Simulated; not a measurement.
# GaP: Ti on a Ga site

Method: DFT PBE, scalar-relativistic, plane waves, PAW. Settings: 420 eV cutoff, 1×1×1 k-mesh, Gaussian smearing of 0.01 eV, collinear spin.

Host crystal, relaxed:

```
Ga P
1.0
     0.00000    2.75256    2.75256
     2.75256    0.00000    2.75256
     2.75256    2.75256    0.00000
Ga P
1 1
Direct
  0.00000 0.00000 0.00000
  0.75000 0.75000 0.75000
```

Supercell of 32 atoms, rows in host cell vectors: 1 -3 1; 1 1 -3; 1 1 1. Atoms relax at the host's cell from a start displaced at random by 0.06 Å near the defect, so other minima may exist. The cell is small, so energies carry finite-size errors of tenths of an eV. The zone centre alone is far too coarse a mesh for this cell, so the numbers show that error and aren't the defect's converged properties. The host's Kohn–Sham gap is 1.58 eV.

Starting moments were lost in some runs.

Defect: Ti on a Ga site, charge 0.

Command:

```bash
dft run input.yaml --threads 4 --pin off --max-ram 8192MiB --backend cpu --events-out ev --progress --plain --runs-dir out
```

The input:

```yaml
crystal:
  lattice:
    - [-5.5051169765, 5.5051169765, -5.5051169765]
    - [-5.5051169765, -5.5051169765, 5.5051169765]
    - [5.5051169765, 5.5051169765, 5.5051169765]
  atoms:
    - { symbol: Ti, position: [0.7374055814, 0.7513427521, 0.5006931055], spin: 2.0 }
    - { symbol: Ga, position: [0.5, 0.0, 0.5] }
    - { symbol: Ga, position: [0.5, 0.75, 0.75] }
    - { symbol: Ga, position: [0.25, 0.25, 0.5] }
    - { symbol: Ga, position: [0.25, 0.0, 0.75] }
    - { symbol: Ga, position: [0.25, 0.75, 0.0] }
    - { symbol: Ga, position: [0.0, 0.5, 0.5] }
    - { symbol: Ga, position: [0.0, 0.25, 0.75] }
    - { symbol: Ga, position: [0.0, 0.0, 0.0] }
    - { symbol: Ga, position: [0.0, 0.75, 0.25] }
    - { symbol: Ga, position: [0.75, 0.5, 0.75] }
    - { symbol: Ga, position: [0.75, 0.25, 0.0] }
    - { symbol: Ga, position: [0.75, 0.0, 0.25] }
    - { symbol: Ga, position: [0.5, 0.5, 0.0] }
    - { symbol: Ga, position: [0.5, 0.25, 0.25] }
    - { symbol: Ga, position: [0.25, 0.5, 0.25] }
    - { symbol: P, position: [-0.0189077307, -0.0130752666, 0.7493168215] }
    - { symbol: P, position: [0.75, 0.25, 0.75] }
    - { symbol: P, position: [0.75, 0.0, 0.0] }
    - { symbol: P, position: [0.5, 0.5, 0.75] }
    - { symbol: P, position: [0.5, 0.25, 0.0] }
    - { symbol: P, position: [0.5, 0.0, 0.25] }
    - { symbol: P, position: [0.25, 0.75, 0.75] }
    - { symbol: P, position: [0.25, 0.5, 0.0] }
    - { symbol: P, position: [0.25, 0.25, 0.25] }
    - { symbol: P, position: [0.25, 0.0, 0.5] }
    - { symbol: P, position: [0.0, 0.75, 0.0] }
    - { symbol: P, position: [0.0, 0.5, 0.25] }
    - { symbol: P, position: [0.0, 0.25, 0.5] }
    - { symbol: P, position: [0.7437090617, 0.7487436434, 0.2476077545] }
    - { symbol: P, position: [0.7633723506, 0.5009046908, 0.4957408071] }
    - { symbol: P, position: [0.4993168824, 0.7455744322, 0.4949471943] }
  host:
    lattice:
      - [0.0, 2.7525584882, 2.7525584882]
      - [2.7525584882, 0.0, 2.7525584882]
      - [2.7525584882, 2.7525584882, 0.0]
    atoms:
      - { symbol: Ga, position: [0.0, 0.0, 0.0] }
      - { symbol: P, position: [0.75, 0.75, 0.75] }
basis:
  ecutwfc: 420
  xc_grid: 2
kpoints:
  mp_grid: { grid: [1, 1, 1], shift: [0.0, 0.0, 0.0] }
hamiltonian:
  xc: pbe
scf:
  occupations: { method: gaussian, width: 0.01 }
output:
  forces: true
  stress: false
  eigenvalues: true
  populations: true
  charged_corrections:
    defect_position: [0.75, 0.75, 0.5]
    epsilon: [[12.8536, 0.0, 0.0], [0.0, 12.8536, 0.0], [0.0, 0.0, 12.8536]]
magnetization:
  spin_polarized: true
relax:
  adjacent_minimum: "off"
  f_tol: 0.025
  max_steps: 45
```

From the output:

```
Warning: RAYON_NUM_THREADS=4 ignored (pool sized by the plan → 4); use --threads N
Crystal: 32 atoms, lattice volume = 667.359 Å³
Basis set: ecut = 420 eV, 13067 PW (Γ), exchange–correlation on 128×128×128 points (8 copies of the dense FFT grid, shifted against one another)
Bands: 177, of which v1, the nominal top of the filled ones, is band 144 counted from 1 (143 counted from 0)
Symmetry: 1 space group operations
Space group: P1 (ITA 1), of the structure as read, at distance tolerance 8.7e-5 Å
k-points: 1
relax step   1: F+E_penalty+E_count = -71346.15665028 eV  Δ(F+E_penalty+E_count) = +0.000e0 eV  max|allowed force component| = 2.016e0 eV/Å  Δτ_max = 0.0000 Å
relax step   2: F+E_penalty+E_count = -71346.54308735 eV  Δ(F+E_penalty+E_count) = -3.864e-1 eV  max|allowed force component| = 4.112e-1 eV/Å  Δτ_max = 0.1235 Å
relax step   3: F+E_penalty+E_count = -71346.55065520 eV  Δ(F+E_penalty+E_count) = -7.568e-3 eV  max|allowed force component| = 1.175e-1 eV/Å  Δτ_max = 0.0955 Å
relax step   4: F+E_penalty+E_count = -71346.58911535 eV  Δ(F+E_penalty+E_count) = -3.846e-2 eV  max|allowed force component| = 5.254e-2 eV/Å  Δτ_max = 0.0885 Å
relax step   5: F+E_penalty+E_count = -71346.58967626 eV  Δ(F+E_penalty+E_count) = -5.609e-4 eV  max|allowed force component| = 5.819e-2 eV/Å  Δτ_max = 0.0161 Å
relax step   6: F+E_penalty+E_count = -71346.59140958 eV  Δ(F+E_penalty+E_count) = -1.733e-3 eV  max|allowed force component| = 8.081e-3 eV/Å  Δτ_max = 0.0067 Å
relax step   7: F+E_penalty+E_count = -71346.59140959 eV  Δ(F+E_penalty+E_count) = -1.334e-8 eV  max|allowed force component| = 8.090e-3 eV/Å  Δτ_max = 0.0000 Å
SCF converged after 4 iterations
Free energy (F): -71346.591410 eV
E sigma→0 (E₀):  -71346.591410 eV
Fermi energy:    7.653702 eV
```

The relaxation gained 0.43 eV in 7 steps. The run took 85 s on 4 threads of Arm Neoverse V1, with other jobs on the host, peak memory 1.1 GiB.